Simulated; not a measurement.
# EuSi2Pd2 (I4/mmm): further runs

One crystal, EuSi2Pd2, is run at these levels: LDA, PBEsol, r2SCAN; tasks: projected density of states.

Program: an electronic-structure code. These are calculated values, not measurements. Logs are shortened: lines on timing, memory, paths and dates and some standing lists are left out, and cuts for length are marked.

### 1 Starting point

The structure is tetragonal, space group I4/mmm (No. 139). Conventional cell: a = 4.237 Å, b = 4.237 Å, c = 9.953 Å, α = 90.00°, β = 90.00°, γ = 90.00°. Around Eu (site symmetry 4/mmm) lie 8 Si at 3.23 Å and 8 Pd at 3.27 Å. Around Pd (site symmetry -4m2) lie 4 Si at 2.47 Å. Si (site symmetry 4mm) is surrounded by 1 Si at 2.42 Å and 4 Pd at 2.47 Å.

The cell is a database's computed one.

### 2 Projected density of states, LDA, collinear spin, ferromagnetic start

input.yaml

```yaml
crystal:
  lattice:
    - [-2.1183862774, 2.1183862774, 4.9763781009]
    - [2.1183862774, -2.1183862774, 4.9763781009]
    - [2.1183862774, 2.1183862774, -4.9763781009]
  atoms:
    - { symbol: Eu, position: [0.0, 0.0, 0.0], spin: 7.0 }
    - { symbol: Pd, position: [0.75, 0.25, 0.5] }
    - { symbol: Pd, position: [0.25, 0.75, 0.5] }
    - { symbol: Si, position: [0.37845284, 0.37845284, 0.0] }
    - { symbol: Si, position: [0.62154716, 0.62154716, 0.0] }
hamiltonian:
  xc: lda
  pseudopotentials: { kind: paw }
magnetization:
  spin_polarized: true
kpoints:
  mp_grid: { grid: [9, 9, 9] }
scf:
  occupations: { method: fermi_dirac, width: 0.05 }
  n_extra_bands: 12
output:
  forces: true
  stress: true
  eigenvalues: true
  dos: { projected: true, de: 0.05, nscf_kmesh: { grid: [14, 14, 14] } }
```

Potentials or basis: built-in PAW.

Run with:

```bash
> dft run input.yaml --threads 2 --pin off --max-ram 5632MiB --backend cpu --events-out ev --progress --plain --runs-dir out
```

Log:

```text
Warning: RAYON_NUM_THREADS=2 ignored (pool sized by the plan → 2); use --threads N
Eu: projections on atomic orbitals take those of the free atom [Kr 4d10] 4f7 5s2 5p6 5d0 6s2, of charge +0.00 (hamiltonian.pseudopotentials.projection_atoms); the dataset's partial waves leave at most 1.0e-3 of an orbital's norm unspanned inside its sphere
scf.n_extra_bands = 12 over 31 filled bands (N_el = 61.0): the run solves 43 bands
Engine: dft, x86_64-unknown-linux-gnu
Pseudopotentials: kind: paw
Pseudopotential: Eu, paw, valence charge 17, recommended cutoff 420 eV (normal), Eu.paw
Pseudopotential: Pd, paw, valence charge 18, recommended cutoff 420 eV (normal), Pd.paw
Pseudopotential: Si, paw, valence charge 4, recommended cutoff 420 eV (normal), Si.paw
Functional definition: SPW92
  exchange = slater_x
  correlation = pw_c
Crystal: 5 atoms, lattice volume = 89.327 Å³
Basis set: ecut = 420 eV, 1729 PW (Γ)
Bands: 43, of which v1, the nominal top of the filled ones, is band 31 counted from 1 (30 counted from 0)
Symmetry: 16 space group operations
Space group: I4/mmm (ITA 139), of the structure as read, at distance tolerance 4.5e-5 Å
Magnetic group: BNS 139.531 (UNI 1191), of the structure as read, at distance tolerance 4.5e-5 Å
k-points: 75 of 729
Non-local potential: Eu, projectors of the file, l = 0: 3, l = 1: 2, l = 2: 2, l = 3: 3
Non-local potential: Pd, projectors of the file, l = 0: 2, l = 1: 2, l = 2: 2, l = 3: 1
Non-local potential: Si, projectors of the file, l = 0: 2, l = 1: 2, l = 2: 2
PAW form: soft (Blöchl's): semilocal exchange-correlation on the pseudo side does not see the compensation charge
PAW frozen core: Eu, regenerated for the run's functional, and the local potential with it (the file was generated under x = pbe(κ = 0.804, μ = 0.2195149727645171), c = pbe(β = 0.06672455060314922))
PAW frozen core: Pd, regenerated for the run's functional, and the local potential with it (the file was generated under x = pbe(κ = 0.804, μ = 0.2195149727645171), c = pbe(β = 0.06672455060314922))
PAW frozen core: Si, regenerated for the run's functional, and the local potential with it (the file was generated under x = pbe(κ = 0.804, μ = 0.2195149727645171), c = pbe(β = 0.06672455060314922))
PAW one-centre angular grid: Eu, 590 points (default); XC on 64 Gauss nodes
PAW one-centre angular grid: Pd, 590 points (default); XC on 64 Gauss nodes
[... 19 lines left out ...]
SCF iter  12: F=—  HF=-23476.654325 eV  |F-HF|=—  |Δ(HF+E_count)|=   4.31e-8  Δρ=1.00e-6 (↑1.00e-6 ↓4.46e-7)  dr2=1.48e-9  dr2_m=1.76e-10  M=6.806 μB ∫|m|=6.851 μB  β_m=1.00  ethr=6.53e-11  ⟨swp⟩=2.0  Hψ=9951  notcnv=0  defer=558
SCF iter  13: F=-23476.654325 eV  HF=-23476.654325 eV  |F-HF|=4.00e-11  |Δ(HF+E_count)|=  9.93e-10  Δρ=2.01e-7 (↑2.01e-7 ↓1.12e-7)  dr2=8.44e-11  dr2_m=7.77e-12  M=6.806 μB ∫|m|=6.851 μB  ethr=2.43e-12  ⟨swp⟩=9.6  Hψ=26838  notcnv=0
SCF 1 converged in 13 iterations: F = -23476.654325 eV  dr2 = 8.44e-11
NSCF: frozen V_eff on 244 k-points
SCF converged after 13 iterations
Magnetization: 6.8062 μB (33.9031 up, 27.0969 down)
Absolute magnetization: 6.8524 μB (∫|ρ↑−ρ↓|, with the PAW one-centre terms)
Spin contamination: 0.1129 ħ² per cell (⟨S²⟩ above its minimum at these occupations)
Per-site moments (μB) at R_I (Å): [(6.616136899789713, 1.332736731279953), (0.008520154988621853, 1.0206370291478826), (0.008520154988621886, 1.0206370291478826), (-0.0039043512179516996, 0.9980266316634706), (-0.0039043512179519784, 0.9980266316634706)]
Free energy (F): -23476.654325 eV
Harris-Foulkes:  -23476.654325 eV  (|F-HF|=4.00e-11)
Internal energy: -23476.609548 eV  (E = F + TS)
E sigma→0 (E₀):  -23476.631936 eV
Entropy (-TS):   -0.044777 eV (-8.955 meV/atom)
Fermi energy:    13.999207 eV
--- Per-component energies (eV) ---
  E_band       = -403.406362
  E_kinetic    = 1469.342407
  E_local      = -7010.560962  (includes V_loc(G=0)·N_el)
  E_nonlocal   = 961.639992
  E_hartree    = 2894.982263
  E_xc         = -627.079507
  E_vxc        = -727.738560  (∫ρ·V_xc dr)
  E_paw        = -14398.730157  (= ΣΔE_a)
  E_vpaw       = -886.054092  (= ΣTr[D̂ρ^β])
  E_aug_tail   = 0.000412  (compensation charges beyond the density's cutoff)
  E_ewald      = -6768.869014
  E_core_change = 2.665017  (= ΣΔE_core)
  E_smearing   = -0.044777  (= −TS)
  E_closure    = -0.000000  (closes the sum)
  Σ components = -23476.654325   (vs F -23476.654325, Δ=0.00e0)
--- Forces (eV/Å), atoms counted from 1 ---
  atom   1  Eu    -0.00000000    -0.00000000     0.00000000
  atom   2  Pd     0.00000000    -0.00000000    -0.00000000
  atom   3  Pd    -0.00000000    -0.00000000     0.00000000
  atom   4  Si     0.00000000    -0.00000000    -0.20193917
  atom   5  Si    -0.00000000    -0.00000000     0.20193917
  max |Σ_I F_I| component: 2.78e-17 eV/Å
--- Stress (GPa, compression-positive) ---
       -7.330427      -0.000000       0.000000
       -0.000000      -7.330427      -0.000000
        0.000000      -0.000000      -6.436334
  P = ⅓ Tr σ = -7.0324 GPa (-70.324 kbar)
--- Band table (eV; the first three rows and the last of 150) ---
  k-point 0 ↑: bands = ["-70.8013", "-70.7899", "-36.6356", "-36.6356", "-36.5845", "-36.5677", "-36.5549", "-36.5549", "-26.9326", "-5.6887", "-5.6327", "-5.6327", "3.6788", "6.5457", "8.1179", "9.2872", "9.2907", "9.2907", "10.8438", "10.8438", "11.1590", "11.2614", "11.6203", "11.8207", "12.5832", "12.9793", "12.9793", "13.5535", "13.5535", "13.6799", "13.7410", "13.7530", "13.7630", "13.7630", "14.0038", "15.9589", "15.9589", "17.3115", "17.9500", "18.3514", "18.4591", "19.6119", "20.2212"]
[... 3 lines left out ...]
```

It took 49 s on 2 threads of Intel Xeon Platinum 8488C (Sapphire Rapids), shared host; peak memory 1 GiB.

Results:

```
Free energy                          : -23476.6543 eV
Pressure                             : -7.0 GPa
Largest force                        : 0.202 eV/Å
Band gap on the k mesh               : none (metal or under the smearing width)
Net moment                           : 6.81 μB per cell
Absolute moment                      : 6.85 μB per cell
Site moments                         : Eu +6.62; Pd +0.01; Si -0.00 μB
Density of states at the Fermi level : 4.92 states/eV per cell
```

Forces on the atoms (eV/Å):
```
Eu   0.000  0.000  0.000
Pd   0.000  0.000  0.000
Pd   0.000  0.000  0.000
Si   0.000  0.000 -0.202
Si   0.000  0.000  0.202
```

States per cell in windows of 0.5 eV (zero at the Fermi level; states under -8 eV left out):
| from (eV) | up | down | Pd 4d down | Pd 4d up | Eu 4f up | Eu 4f down | Si 3p down | Si 3p up |
| --- | --- | --- | --- | --- | --- | --- | --- | --- |
| -8.0 | 0.50 | 0.50 | 0.12 | 0.12 | 0.00 | 0.00 | 0.08 | 0.08 |
| -7.5 | 0.30 | 0.32 | 0.09 | 0.09 | 0.00 | 0.00 | 0.04 | 0.04 |
| -7.0 | 0.00 | 0.00 | 0.00 | 0.00 | 0.00 | 0.00 | 0.00 | 0.00 |
| -6.5 | 0.00 | 0.00 | 0.00 | 0.00 | 0.00 | 0.00 | 0.00 | 0.00 |
| -6.0 | 0.27 | 0.18 | 0.09 | 0.14 | 0.00 | 0.00 | 0.07 | 0.10 |
| -5.5 | 1.01 | 0.91 | 0.49 | 0.53 | 0.00 | 0.00 | 0.31 | 0.35 |
| -5.0 | 1.31 | 1.34 | 0.93 | 0.93 | 0.00 | 0.00 | 0.31 | 0.29 |
| -4.5 | 1.93 | 1.81 | 1.37 | 1.47 | 0.01 | 0.00 | 0.32 | 0.32 |
| -4.0 | 1.97 | 2.02 | 1.58 | 1.54 | 0.01 | 0.00 | 0.29 | 0.27 |
| -3.5 | 2.37 | 2.41 | 2.07 | 2.01 | 0.01 | 0.00 | 0.19 | 0.20 |
| -3.0 | 1.53 | 1.61 | 1.30 | 1.21 | 0.02 | 0.00 | 0.20 | 0.21 |
| -2.5 | 0.42 | 0.47 | 0.26 | 0.24 | 0.01 | 0.00 | 0.13 | 0.11 |
| -2.0 | 0.38 | 0.24 | 0.11 | 0.14 | 0.01 | 0.00 | 0.08 | 0.11 |
| -1.5 | 0.69 | 0.64 | 0.18 | 0.17 | 0.05 | 0.00 | 0.26 | 0.27 |
| -1.0 | 1.31 | 0.70 | 0.24 | 0.32 | 0.48 | 0.00 | 0.29 | 0.29 |
| -0.5 | 6.97 | 0.88 | 0.28 | 0.26 | 6.18 | 0.01 | 0.34 | 0.27 |
| 0.0 | 0.63 | 0.57 | 0.14 | 0.12 | 0.13 | 0.01 | 0.21 | 0.17 |
| 0.5 | 0.45 | 0.42 | 0.08 | 0.08 | 0.03 | 0.01 | 0.15 | 0.14 |
| 1.0 | 0.36 | 0.36 | 0.06 | 0.06 | 0.01 | 0.01 | 0.14 | 0.11 |
| 1.5 | 0.25 | 0.25 | 0.04 | 0.03 | 0.00 | 0.01 | 0.09 | 0.08 |
| 2.0 | 0.36 | 0.28 | 0.03 | 0.04 | 0.00 | 0.03 | 0.08 | 0.08 |
| 2.5 | 0.57 | 0.64 | 0.05 | 0.05 | 0.00 | 0.09 | 0.13 | 0.12 |
| 3.0 | 0.65 | 0.72 | 0.03 | 0.04 | 0.00 | 0.26 | 0.09 | 0.11 |
| 3.5 | 1.00 | 2.70 | 0.04 | 0.06 | 0.00 | 2.07 | 0.09 | 0.15 |
| 4.0 | 1.02 | 4.63 | 0.06 | 0.05 | 0.00 | 3.82 | 0.13 | 0.20 |
| 4.5 | 1.06 | 1.36 | 0.04 | 0.04 | 0.00 | 0.37 | 0.18 | 0.25 |
| 5.0 | 0.94 | 1.12 | 0.03 | 0.03 | 0.00 | 0.10 | 0.22 | 0.26 |
| 5.5 | 0.79 | 1.10 | 0.03 | 0.02 | 0.00 | 0.06 | 0.25 | 0.24 |
| 6.0 | 0.70 | 0.87 | 0.02 | 0.01 | 0.00 | 0.03 | 0.24 | 0.21 |
| 6.5 | 0.08 | 0.71 | 0.01 | 0.00 | 0.00 | 0.01 | 0.19 | 0.03 |
| 7.0 | 0.00 | 0.05 | 0.00 | 0.00 | 0.00 | 0.00 | 0.01 | 0.00 |
| 7.5 | 0.00 | 0.00 | 0.00 | 0.00 | 0.00 | 0.00 | 0.00 | 0.00 |

Caveat: spin-orbit coupling is left out, which moves the levels of the heavy elements; without U or exact exchange the f levels are misplaced, which can close gaps and shift moments and volumes; the PAW data sets come from PBE, with cores solved anew for the run's functional, which leaves a small shift of forces and pressure; the density of states is complete only up to the lowest level of the last band computed.

### 3 Projected density of states, PBEsol, collinear spin, ferromagnetic start

input.yaml, as its differences from that of step 2:

```diff
@@ -12,3 +12,3 @@
 hamiltonian:
-  xc: lda
+  xc: pbesol
   pseudopotentials: { kind: paw }
@@ -26 +26,5 @@
   dos: { projected: true, de: 0.05, nscf_kmesh: { grid: [14, 14, 14] } }
+  write_density: true
+  write_potential: true
+  elf: true
+  volumetric_format: npy
```

Potentials or basis: built-in PAW.

Run with:

```bash
> dft run input.yaml --threads 2 --pin off --max-ram 5632MiB --backend cpu --events-out ev --progress --plain --runs-dir out
```

Run time: 45 s. Hardware: 2 threads of Intel Xeon Platinum 8488C (Sapphire Rapids), shared host; peak memory 1 GiB.

Results (log left out):

* Free energy: -23725.2308 eV
* Pressure: -3.8 GPa
* Largest force: 0.066 eV/Å
* Band gap on the k mesh: none (metal or under the smearing width)
* Net moment: 6.81 μB per cell
* Absolute moment: 6.87 μB per cell
* Site moments: Eu +6.62; Pd +0.01; Si -0.01 μB
* Density of states at the Fermi level: 4.76 states/eV per cell

Forces in eV/Å, atoms in the order of the input:
```
Eu   0.000  0.000  0.000
Pd   0.000  0.000  0.000
Pd   0.000  0.000  0.000
Si   0.000  0.000 -0.066
Si   0.000  0.000  0.066
```

Stress tensor (GPa, compression positive):
```
-4.12  0.00  0.00
 0.00 -4.12  0.00
 0.00  0.00 -3.25
```

Levels at points of the mesh, in eV from the Fermi level:
Spin up:
```
           k point  band 32  band 33  band 34  band 35  band 36  band 37
(0.00, 0.00, 0.00)    -0.25    -0.24    -0.24    -0.02     1.94     1.94
```
Spin down:
```tsv
k point	band 23	band 24	band 25	band 26	band 27	band 28	band 29	band 30	band 31	band 32
(0.00, 0.00, 0.00)	-2.38	-2.12	-1.40	-0.87	-0.87	0.45	1.59	1.59	3.50	4.14
```

States per cell in windows of 1 eV (zero at the Fermi level; states under -8 eV left out):
| from (eV) | up | down | Pd 4d down | Pd 4d up | Eu 4f up | Eu 4f down | Si 3p down | Si 3p up |
| --- | --- | --- | --- | --- | --- | --- | --- | --- |
| -8.0 | 0.82 | 0.84 | 0.21 | 0.21 | 0.00 | 0.00 | 0.12 | 0.12 |
| -7.0 | 0.00 | 0.00 | 0.00 | 0.00 | 0.00 | 0.00 | 0.00 | 0.00 |
| -6.0 | 1.21 | 1.02 | 0.54 | 0.62 | 0.00 | 0.00 | 0.36 | 0.43 |
| -5.0 | 3.07 | 3.01 | 2.17 | 2.25 | 0.01 | 0.00 | 0.63 | 0.61 |
| -4.0 | 4.36 | 4.44 | 3.64 | 3.55 | 0.02 | 0.01 | 0.50 | 0.49 |
| -3.0 | 2.15 | 2.26 | 1.73 | 1.62 | 0.02 | 0.01 | 0.34 | 0.33 |
| -2.0 | 1.05 | 0.87 | 0.29 | 0.32 | 0.06 | 0.00 | 0.33 | 0.37 |
| -1.0 | 8.24 | 1.55 | 0.52 | 0.58 | 6.63 | 0.01 | 0.62 | 0.56 |
| 0.0 | 1.13 | 1.01 | 0.24 | 0.21 | 0.19 | 0.02 | 0.37 | 0.32 |
| 1.0 | 0.62 | 0.63 | 0.10 | 0.09 | 0.02 | 0.03 | 0.23 | 0.19 |
| 2.0 | 0.89 | 0.85 | 0.08 | 0.08 | 0.01 | 0.09 | 0.20 | 0.20 |
| 3.0 | 1.57 | 1.92 | 0.07 | 0.09 | 0.00 | 0.87 | 0.20 | 0.25 |
| 4.0 | 2.08 | 7.30 | 0.10 | 0.10 | 0.00 | 5.60 | 0.27 | 0.44 |
| 5.0 | 1.77 | 2.26 | 0.06 | 0.06 | 0.00 | 0.24 | 0.44 | 0.49 |
| 6.0 | 0.88 | 1.70 | 0.03 | 0.02 | 0.00 | 0.06 | 0.43 | 0.27 |
| 7.0 | 0.00 | 0.18 | 0.00 | 0.00 | 0.00 | 0.00 | 0.05 | 0.00 |

Caveat: spin-orbit coupling is left out, which moves the levels of the heavy elements; without U or exact exchange the f levels are misplaced, which can close gaps and shift moments and volumes; the PAW data sets come from PBE, with cores solved anew for the run's functional, which leaves a small shift of forces and pressure; the density of states is complete only up to the lowest level of the last band computed.

### 4 Projected density of states, r2SCAN, collinear spin, ferromagnetic start

input.yaml, as its differences from that of step 3:

```diff
@@ -12,3 +12,3 @@
 hamiltonian:
-  xc: pbesol
+  xc: r2scan
   pseudopotentials: { kind: paw }
@@ -26,5 +26 @@
   dos: { projected: true, de: 0.05, nscf_kmesh: { grid: [14, 14, 14] } }
-  write_density: true
-  write_potential: true
-  elf: true
-  volumetric_format: npy
```

Run with:

```bash
> dft run input.yaml --threads 2 --pin off --max-ram 5632MiB --backend cpu --events-out ev --progress --plain --runs-dir out
```

Run time: 82 s. Hardware: 2 threads of Intel Xeon Platinum 8488C (Sapphire Rapids), shared host; peak memory 1.5 GiB.

The run converged. Its results:

```yaml
Free_energy: -24034.1120 eV
Pressure: -0.5 GPa
Largest_force: 0.010 eV/Å
Band_gap_on_the_k_mesh: none (metal or under the smearing width)
Net_moment: 6.92 μB per cell
Absolute_moment: 7.00 μB per cell
Site_moments: Eu +6.70; Pd +0.02; Si -0.00 μB
Density_of_states_at_the_Fermi_level: 4.09 states/eV per cell
```

Forces on the atoms (eV/Å):
```
Eu   0.000  0.000  0.000
Pd   0.000  0.000  0.000
Pd   0.000  0.000  0.000
Si   0.000  0.000  0.010
Si   0.000  0.000 -0.010
```

Levels at points of the mesh, in eV from the Fermi level:
Spin up:
```csv
k point,band 31,band 32,band 33,band 34,band 35,band 36,band 37,band 38
"(0.00, 0.00, 0.00)",-0.37,-0.37,-0.35,-0.21,0.19,1.92,1.92,3.57
```
Spin down:
```tsv
k point	band 25	band 26	band 27	band 28	band 29	band 30
(0.00, 0.00, 0.00)	-1.50	-0.85	-0.85	0.73	1.70	1.70
```

States per cell in windows of 0.5 eV (zero at the Fermi level; states under -8 eV left out):
| from (eV) | up | down | Pd 4d down | Pd 4d up | Eu 4f up | Eu 4f down | Si 3p down | Si 3p up |
| --- | --- | --- | --- | --- | --- | --- | --- | --- |
| -8.0 | 0.52 | 0.54 | 0.15 | 0.14 | 0.00 | 0.00 | 0.07 | 0.07 |
| -7.5 | 0.08 | 0.08 | 0.02 | 0.02 | 0.00 | 0.00 | 0.01 | 0.01 |
| -7.0 | 0.00 | 0.00 | 0.00 | 0.00 | 0.00 | 0.00 | 0.00 | 0.00 |
| -6.5 | 0.01 | 0.00 | 0.00 | 0.00 | 0.00 | 0.00 | 0.00 | 0.00 |
| -6.0 | 0.54 | 0.39 | 0.20 | 0.28 | 0.00 | 0.00 | 0.14 | 0.20 |
| -5.5 | 1.10 | 1.03 | 0.60 | 0.63 | 0.00 | 0.00 | 0.33 | 0.35 |
| -5.0 | 1.31 | 1.37 | 0.97 | 0.94 | 0.00 | 0.00 | 0.32 | 0.30 |
| -4.5 | 2.05 | 1.94 | 1.50 | 1.58 | 0.01 | 0.00 | 0.33 | 0.33 |
| -4.0 | 1.73 | 1.77 | 1.42 | 1.38 | 0.01 | 0.00 | 0.23 | 0.22 |
| -3.5 | 2.26 | 2.31 | 2.00 | 1.93 | 0.01 | 0.00 | 0.17 | 0.18 |
| -3.0 | 1.39 | 1.45 | 1.17 | 1.09 | 0.01 | 0.00 | 0.19 | 0.19 |
| -2.5 | 0.39 | 0.44 | 0.25 | 0.22 | 0.01 | 0.00 | 0.13 | 0.11 |
| -2.0 | 0.33 | 0.23 | 0.11 | 0.13 | 0.01 | 0.00 | 0.07 | 0.10 |
| -1.5 | 0.67 | 0.57 | 0.17 | 0.18 | 0.04 | 0.00 | 0.23 | 0.26 |
| -1.0 | 1.03 | 0.62 | 0.20 | 0.28 | 0.30 | 0.00 | 0.27 | 0.27 |
| -0.5 | 7.02 | 0.79 | 0.27 | 0.28 | 6.23 | 0.00 | 0.31 | 0.27 |
| 0.0 | 0.78 | 0.65 | 0.18 | 0.13 | 0.25 | 0.00 | 0.25 | 0.18 |
| 0.5 | 0.45 | 0.43 | 0.09 | 0.08 | 0.04 | 0.01 | 0.16 | 0.14 |
| 1.0 | 0.37 | 0.36 | 0.07 | 0.06 | 0.02 | 0.01 | 0.14 | 0.12 |
| 1.5 | 0.29 | 0.30 | 0.05 | 0.04 | 0.01 | 0.01 | 0.12 | 0.10 |
| 2.0 | 0.23 | 0.21 | 0.03 | 0.03 | 0.00 | 0.01 | 0.08 | 0.07 |
| 2.5 | 0.42 | 0.24 | 0.03 | 0.04 | 0.00 | 0.01 | 0.08 | 0.09 |
| 3.0 | 0.49 | 0.55 | 0.04 | 0.04 | 0.00 | 0.03 | 0.13 | 0.10 |
| 3.5 | 0.68 | 0.45 | 0.03 | 0.04 | 0.00 | 0.04 | 0.10 | 0.11 |
| 4.0 | 0.95 | 0.65 | 0.03 | 0.05 | 0.00 | 0.08 | 0.09 | 0.15 |
| 4.5 | 0.98 | 0.98 | 0.04 | 0.04 | 0.00 | 0.17 | 0.13 | 0.19 |
| 5.0 | 1.04 | 1.26 | 0.04 | 0.04 | 0.00 | 0.42 | 0.14 | 0.23 |
| 5.5 | 0.92 | 4.20 | 0.04 | 0.03 | 0.00 | 3.35 | 0.13 | 0.24 |
| 6.0 | 0.74 | 3.09 | 0.03 | 0.02 | 0.00 | 2.10 | 0.18 | 0.21 |
| 6.5 | 0.68 | 1.34 | 0.02 | 0.01 | 0.00 | 0.41 | 0.23 | 0.20 |
| 7.0 | 0.13 | 0.84 | 0.01 | 0.00 | 0.00 | 0.11 | 0.20 | 0.04 |
| 7.5 | 0.00 | 0.53 | 0.01 | 0.00 | 0.00 | 0.03 | 0.12 | 0.00 |

Caveat: the magnetic or orbital state may not be the lowest; spin-orbit coupling is left out, which moves the levels of the heavy elements; without U or exact exchange the f levels are misplaced, which can close gaps and shift moments and volumes; the PAW data sets come from PBE, with cores solved anew for the run's functional, which leaves a small shift of forces and pressure; the density of states is complete only up to the lowest level of the last band computed.

### 5 Overview

```tsv
level	cutoff (eV)	gap on the mesh (eV)	pressure (GPa)	moment (μB)	largest force (eV/Å)
LDA	420	none	-7.0	6.81	0.20
PBEsol	420	none	-3.8	6.81	0.07
r2SCAN	500	none	-0.5	6.92	0.01
```

Alike in all rows: task projected density of states; potentials or basis built-in PAW; spin collinear, ferromagnetic start; cell as given; k mesh 9 × 9 × 9; smearing fermi-dirac 0.05 eV.

Every run on the cell as given and a fine mesh finds a metal. The pressure there spans -7.0 GPa (LDA) to -0.5 GPa (r2SCAN); a positive pressure means that this level wants a larger cell, a negative one a smaller.

Caveats: spin-orbit coupling is left out, which moves the levels of the heavy elements; without U or exact exchange the f levels are misplaced, which can close gaps and shift moments and volumes; the PAW data sets come from PBE, with cores solved anew for the run's functional, which leaves a small shift of forces and pressure; the density of states is complete only up to the lowest level of the last band computed; the magnetic or orbital state may not be the lowest (some runs).

Total energies depend on the potentials used, so only differences within one code and one set of settings carry meaning.
